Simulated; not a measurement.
# CdO (Monteponite) (Fm-3m): notebook

Runs on CdO (Monteponite). Level: rPW86-PBE. Tasks: single point, equation of state.

All numbers are computed with an electronic-structure code; they aren't measurements. Logs are shortened: lines on timing, memory, paths and dates and some standing lists are left out, and cuts for length are marked.

## (1) The structure

It takes space group Fm-3m (No. 225, cubic). The conventional cell has a = 4.699 Å, b = 4.699 Å, c = 4.699 Å, α = 90.00°, β = 90.00°, γ = 90.00°. Cd (site symmetry m-3m) is surrounded by 6 O at 2.35 Å. O (site symmetry m-3m) is surrounded by 6 Cd at 2.35 Å.

## (2) Single point, rPW86-PBE, 12.19 Å³/atom (volume scaled by 0.94)

The input, input.yaml:

```yaml
crystal:
  lattice:
    - [0.0, 2.3015375624, 2.3015375624]
    - [2.3015375624, 0.0, 2.3015375624]
    - [2.3015375624, 2.3015375624, 0.0]
  atoms:
    - { symbol: Cd, position: [0.0, 0.0, 0.0] }
    - { symbol: O, position: [0.5, 0.5, 0.5] }
hamiltonian:
  xc: { exchange: rpw86, correlation: pbe }
  pseudopotentials: { kind: paw }
kpoints:
  mp_grid: { grid: [10, 10, 10] }
scf:
  occupations: { method: fermi_dirac, width: 0.05 }
output:
  forces: true
  stress: true
  eigenvalues: true
```

Potentials or basis: built-in PAW.

Launch:

```console
$ dft run input.yaml --threads 2 --pin off --max-ram 5120MiB --backend cpu --events-out ev --progress --plain --runs-dir out
```

The log of the run:

```text
Warning: RAYON_NUM_THREADS=2 ignored (pool sized by the plan → 2); use --threads N
Engine: dft, aarch64-unknown-linux-gnu
Pseudopotentials: kind: paw
Pseudopotential: Cd, paw, valence charge 20, recommended cutoff 420 eV (normal), Cd.paw
Pseudopotential: O, paw, valence charge 6, recommended cutoff 420 eV (normal), O.paw
Functional definition: unnamed
  exchange = rpw86_x
  correlation = pbe_c
Crystal: 2 atoms, lattice volume = 24.383 Å³
Basis set: ecut = 420 eV, 531 PW (Γ), exchange–correlation on 48×48×48 points (8 copies of the dense FFT grid, shifted against one another)
Bands: 17, of which v1, the nominal top of the filled ones, is band 13 counted from 1 (12 counted from 0)
Symmetry: 48 space group operations
Space group: Fm-3m (ITA 225), of the structure as read, at distance tolerance 2.9e-5 Å
k-points: 47 of 1000
Non-local potential: Cd, projectors of the file, l = 0: 3, l = 1: 2, l = 2: 2, l = 3: 1
Non-local potential: O, projectors of the file, l = 0: 2, l = 1: 2, l = 2: 1
PAW form: soft (Blöchl's): semilocal exchange-correlation on the pseudo side does not see the compensation charge
PAW frozen core: Cd, regenerated for the run's functional, and the local potential with it (the file was generated under x = pbe(κ = 0.804, μ = 0.2195149727645171), c = pbe(β = 0.06672455060314922))
PAW frozen core: O, regenerated for the run's functional, and the local potential with it (the file was generated under x = pbe(κ = 0.804, μ = 0.2195149727645171), c = pbe(β = 0.06672455060314922))
PAW one-centre angular grid: Cd, 590 points (default); XC on 96 Gauss nodes
PAW one-centre angular grid: O, 110 points (default); XC on 64 Gauss nodes
Initial density: superposition of atomic densities (neutral atoms: chi_scale 0, normalization atom), corrected by the library's trained network
Initial wavefunctions: pseudopotential atomic-orbital guess
Functional: x = rpw86, c = pbe(β = 0.06672455060314922)
SCF iter   1: F=—  HF=-8874.156872 eV  |F-HF|=—  |Δ(HF+E_count)|=         —  Δρ=2.08e-2  dr2=7.93e-2  ethr=1.77e-3  ⟨swp⟩=5.0  Hψ=3557  notcnv=0
preconditioner: auto → none  [insulator: Δε(μ)=0.849 eV  Ē_g=16.015 eV  σ=0.050 eV  W_gap=0.96  n_scr=14 (ndim 8)  ℏωp=31.9 eV  f_vac=0.000  D(μ)=0.04/eV (n_scr^D=0)  ε∞_Penn≈5.0]
SCF iter   2: F=—  HF=-8874.138558 eV  |F-HF|=—  |Δ(HF+E_count)|=   1.83e-2  Δρ=5.76e-3  dr2=7.31e-3  ethr=3.05e-4  ⟨swp⟩=2.0  Hψ=1361  notcnv=0
SCF iter   3: F=—  HF=-8874.136870 eV  |F-HF|=—  |Δ(HF+E_count)|=   1.69e-3  Δρ=7.25e-4  dr2=1.09e-4  ethr=2.81e-5  ⟨swp⟩=2.0  Hψ=1285  notcnv=0
SCF iter   4: F=—  HF=-8874.136850 eV  |F-HF|=—  |Δ(HF+E_count)|=   2.01e-5  Δρ=3.31e-4  dr2=1.42e-5  ethr=4.21e-7  ⟨swp⟩=2.0  Hψ=1184  notcnv=0
SCF iter   5: F=—  HF=-8874.137367 eV  |F-HF|=—  |Δ(HF+E_count)|=   5.17e-4  Δρ=4.88e-5  dr2=2.56e-7  ethr=5.47e-8  ⟨swp⟩=2.0  Hψ=1253  notcnv=0
SCF iter   6: F=-8874.137367 eV  HF=-8874.137367 eV  |F-HF|=2.02e-9  |Δ(HF+E_count)|=   2.29e-7  Δρ=7.36e-6  dr2=7.36e-9  ethr=3.85e-10  ⟨swp⟩=5.1  Hψ=3210  notcnv=0
SCF 1 converged in 6 iterations: F = -8874.137367 eV  dr2 = 7.36e-9
SCF converged after 6 iterations
Free energy (F): -8874.137367 eV
Harris-Foulkes:  -8874.137367 eV  (|F-HF|=2.02e-9)
Internal energy: -8874.136848 eV  (E = F + TS)
E sigma→0 (E₀):  -8874.137108 eV
Entropy (-TS):   -0.000518 eV (-0.259 meV/atom)
Fermi energy:    14.238778 eV
--- Per-component energies (eV) ---
  E_band       = -321.037260
  E_kinetic    = 684.062835
  E_local      = -2918.021343  (includes V_loc(G=0)·N_el)
  E_nonlocal   = 78.076338
  E_hartree    = 1365.440862
  E_xc         = -253.871487
  E_vxc        = -318.384786  (∫ρ·V_xc dr)
  E_paw        = -4293.919788  (= ΣΔE_a)
  E_vpaw       = -577.653496  (= ΣTr[D̂ρ^β])
  E_aug_tail   = 0.002395  (compensation charges beyond the density's cutoff)
  E_ewald      = -3535.779083
  E_core_change = -0.127577  (= ΣΔE_core)
  E_smearing   = -0.000518  (= −TS)
  E_closure    = 0.000000  (closes the sum)
  Σ components = -8874.137367   (vs F -8874.137367, Δ=0.00e0)
--- Forces (eV/Å), atoms counted from 1 ---
  atom   1  Cd    -0.00000000    -0.00000000    -0.00000000
  atom   2  O      0.00000000     0.00000000    -0.00000000
  max |Σ_I F_I| component: 2.14e-29 eV/Å
--- Stress (GPa, compression-positive) ---
       23.858303       0.000000       0.000000
        0.000000      23.858303      -0.000000
        0.000000      -0.000000      23.858303
  P = ⅓ Tr σ = 23.8583 GPa (238.583 kbar)
--- Band table (eV; the first three rows and the last of 47) ---
  k-point 0: bands = ["-86.5874", "-47.6096", "-47.6096", "-47.6096", "-3.7128", "7.2000", "7.2000", "7.2000", "7.5528", "7.5528", "12.4821", "12.4821", "12.4821", "13.8645", "28.9628", "31.7468", "31.7468"]
  k-point 1: bands = ["-86.5872", "-47.6117", "-47.6099", "-47.6099", "-3.6342", "7.1499", "7.2172", "7.2172", "7.4696", "7.4696", "11.6726", "12.6521", "12.6521", "14.8313", "27.9884", "30.8624", "30.8624"]
  k-point 2: bands = ["-86.5869", "-47.6173", "-47.6107", "-47.6107", "-3.4210", "6.9600", "7.0710", "7.0710", "7.4746", "7.4746", "10.7480", "13.0706", "13.0706", "16.2493", "25.7658", "29.2275", "29.2275"]
  k-point 46: bands = ["-86.5855", "-47.6264", "-47.6226", "-47.6185", "-2.8856", "6.8870", "7.0203", "7.2088", "7.9933", "8.2731", "10.5253", "11.0931", "12.0509", "20.1303", "23.1419", "23.7008", "25.6279"]
```

Wall time 0.94 s (2 threads of Arm Neoverse V1, shared host); peak memory 0.28 GiB.

Results:

```
Free energy            : -8874.1374 eV
Pressure               : 23.9 GPa
Band gap on the k mesh : none (metal or under the smearing width)
```

Caveat: the pressure holds a Pulay correction of +0.7 GPa for the finite cutoff; the PAW data sets come from PBE, with cores solved anew for the run's functional, which leaves a small shift of forces and pressure.

## (3) Single point, rPW86-PBE, 12.45 Å³/atom (volume scaled by 0.96)

input.yaml: that of step 2 with these lines changed.

```diff
@@ -2,5 +2,5 @@
   lattice:
-    - [0.0, 2.3015375624, 2.3015375624]
-    - [2.3015375624, 0.0, 2.3015375624]
-    - [2.3015375624, 2.3015375624, 0.0]
+    - [0.0, 2.3177461075, 2.3177461075]
+    - [2.3177461075, 0.0, 2.3177461075]
+    - [2.3177461075, 2.3177461075, 0.0]
   atoms:
@@ -19 +19,5 @@
   eigenvalues: true
+  write_density: true
+  write_potential: true
+  elf: true
+  volumetric_format: npy
```

Potentials or basis: built-in PAW.

Launch:

```console
$ dft run input.yaml --threads 2 --pin off --max-ram 5120MiB --backend cpu --events-out ev --progress --plain --runs-dir out
```

It took 1.2 s on 2 threads of Arm Neoverse V1, shared host; peak memory 0.28 GiB.

The run converged. Its results:

| Item | Value |
| --- | --- |
| Free energy | -8874.2072 eV |
| Pressure | 19.4 GPa |
| Band gap on the k mesh | none (metal or under the smearing width) |

Caveat: the pressure holds a Pulay correction of +0.7 GPa for the finite cutoff; the PAW data sets come from PBE, with cores solved anew for the run's functional, which leaves a small shift of forces and pressure.

## (4) Single point, rPW86-PBE, 12.71 Å³/atom (volume scaled by 0.98)

The input, input.yaml:

```yaml
crystal:
  lattice:
    - [0.0, 2.3337310685, 2.3337310685]
    - [2.3337310685, 0.0, 2.3337310685]
    - [2.3337310685, 2.3337310685, 0.0]
  atoms:
    - { symbol: Cd, position: [0.0, 0.0, 0.0] }
    - { symbol: O, position: [0.5, 0.5, 0.5] }
hamiltonian:
  xc: { exchange: rpw86, correlation: pbe }
  pseudopotentials: { kind: paw }
kpoints:
  mp_grid: { grid: [10, 10, 10] }
scf:
  occupations: { method: fermi_dirac, width: 0.05 }
output:
  forces: true
  stress: true
  eigenvalues: true
```

Launch:

```console
$ dft run input.yaml --threads 2 --pin off --max-ram 5120MiB --backend cpu --events-out ev --progress --plain --runs-dir out
```

Wall time 0.92 s (2 threads of Arm Neoverse V1, shared host); peak memory 0.28 GiB.

The run converged. Its results:

```
Free energy            : -8874.2634 eV
Pressure               : 15.4 GPa
Band gap on the k mesh : none (metal or under the smearing width)
```

Caveat: the pressure holds a Pulay correction of +0.7 GPa for the finite cutoff; the PAW data sets come from PBE, with cores solved anew for the run's functional, which leaves a small shift of forces and pressure.

## (5) Single point, rPW86-PBE, 12.97 Å³/atom

input.yaml: that of step 4 with these lines changed.

```diff
@@ -2,5 +2,5 @@
   lattice:
-    - [0.0, 2.3337310685, 2.3337310685]
-    - [2.3337310685, 0.0, 2.3337310685]
-    - [2.3337310685, 2.3337310685, 0.0]
+    - [0.0, 2.3495, 2.3495]
+    - [2.3495, 0.0, 2.3495]
+    - [2.3495, 2.3495, 0.0]
   atoms:
```

Launch:

```console
$ dft run input.yaml --threads 2 --pin off --max-ram 5120MiB --backend cpu --events-out ev --progress --plain --runs-dir out
```

It took 0.92 s on 2 threads of Arm Neoverse V1, shared host; peak memory 0.28 GiB.

The run converged. Its results:

```yaml
Free_energy: -8874.3072 eV
Pressure: 11.8 GPa
Band_gap_on_the_k_mesh: none (metal or under the smearing width)
```

Caveat: the pressure holds a Pulay correction of +0.6 GPa for the finite cutoff; the PAW data sets come from PBE, with cores solved anew for the run's functional, which leaves a small shift of forces and pressure.

## (6) Single point, rPW86-PBE, 13.23 Å³/atom (volume scaled by 1.02)

input.yaml: that of step 5 with these lines changed.

```diff
@@ -2,5 +2,5 @@
   lattice:
-    - [0.0, 2.3495, 2.3495]
-    - [2.3495, 0.0, 2.3495]
-    - [2.3495, 2.3495, 0.0]
+    - [0.0, 2.3650600561, 2.3650600561]
+    - [2.3650600561, 0.0, 2.3650600561]
+    - [2.3650600561, 2.3650600561, 0.0]
   atoms:
@@ -19 +19,5 @@
   eigenvalues: true
+  write_density: true
+  write_potential: true
+  elf: true
+  volumetric_format: npy
```

Potentials or basis: built-in PAW.

Launch:

```console
$ dft run input.yaml --threads 2 --pin off --max-ram 5120MiB --backend cpu --events-out ev --progress --plain --runs-dir out
```

It took 1.2 s on 2 threads of Arm Neoverse V1, shared host; peak memory 0.28 GiB.

It converged, with:

* Free energy: -8874.3398 eV
* Pressure: 8.5 GPa
* Band gap on the k mesh: none (metal or under the smearing width)

Caveat: the pressure holds a Pulay correction of +0.6 GPa for the finite cutoff; the PAW data sets come from PBE, with cores solved anew for the run's functional, which leaves a small shift of forces and pressure.

## (7) Single point, rPW86-PBE, 13.49 Å³/atom (volume scaled by 1.04)

The input, input.yaml:

```yaml
crystal:
  lattice:
    - [0.0, 2.3804180193, 2.3804180193]
    - [2.3804180193, 0.0, 2.3804180193]
    - [2.3804180193, 2.3804180193, 0.0]
  atoms:
    - { symbol: Cd, position: [0.0, 0.0, 0.0] }
    - { symbol: O, position: [0.5, 0.5, 0.5] }
hamiltonian:
  xc: { exchange: rpw86, correlation: pbe }
  pseudopotentials: { kind: paw }
kpoints:
  mp_grid: { grid: [10, 10, 10] }
scf:
  occupations: { method: fermi_dirac, width: 0.05 }
output:
  forces: true
  stress: true
  eigenvalues: true
```

Launch:

```console
$ dft run input.yaml --threads 2 --pin off --max-ram 5120MiB --backend cpu --events-out ev --progress --plain --runs-dir out
```

It took 0.93 s on 2 threads of Arm Neoverse V1, shared host; peak memory 0.28 GiB.

Results (log left out):

```
Free energy            : -8874.3627 eV
Pressure               : 5.6 GPa
Band gap on the k mesh : none (metal or under the smearing width)
```

Caveat: the pressure holds a Pulay correction of +0.6 GPa for the finite cutoff; the PAW data sets come from PBE, with cores solved anew for the run's functional, which leaves a small shift of forces and pressure.

## (8) Single point, rPW86-PBE, 13.75 Å³/atom (volume scaled by 1.06)

input.yaml: that of step 7 with these lines changed.

```diff
@@ -2,5 +2,5 @@
   lattice:
-    - [0.0, 2.3804180193, 2.3804180193]
-    - [2.3804180193, 0.0, 2.3804180193]
-    - [2.3804180193, 2.3804180193, 0.0]
+    - [0.0, 2.3955803263, 2.3955803263]
+    - [2.3955803263, 0.0, 2.3955803263]
+    - [2.3955803263, 2.3955803263, 0.0]
   atoms:
@@ -19 +19,5 @@
   eigenvalues: true
+  write_density: true
+  write_potential: true
+  elf: true
+  volumetric_format: npy
```

Launch:

```console
$ dft run input.yaml --threads 2 --pin off --max-ram 5120MiB --backend cpu --events-out ev --progress --plain --runs-dir out
```

Wall time 1.2 s (2 threads of Arm Neoverse V1, shared host); peak memory 0.29 GiB.

Results (log left out):

| Property | Result |
| --- | --- |
| Free energy | -8874.3764 eV |
| Pressure | 3.0 GPa |
| Band gap on the k mesh | none (metal or under the smearing width) |

Caveat: the pressure holds a Pulay correction of +0.6 GPa for the finite cutoff; the PAW data sets come from PBE, with cores solved anew for the run's functional, which leaves a small shift of forces and pressure.

## (9) Equation of state, rPW86-PBE

Potentials or basis: built-in PAW.

This step only gathers the single runs of the series.

What came out:

```
Equilibrium volume : 14.07 Å³/atom (rough: see the caveat)
Bulk modulus       : 119 GPa (rough)
```

Energy against volume, from the lowest point:
```tsv
volume (Å³/atom)	energy (meV/atom)
12.191	119.52
12.451	84.60
12.710	56.52
12.970	34.60
13.229	18.28
13.488	6.86
13.748	0.00
```

Caveat: the potentials were made for another functional, which shifts forces and pressure; the minimum lies near or beyond the end of the volumes run.
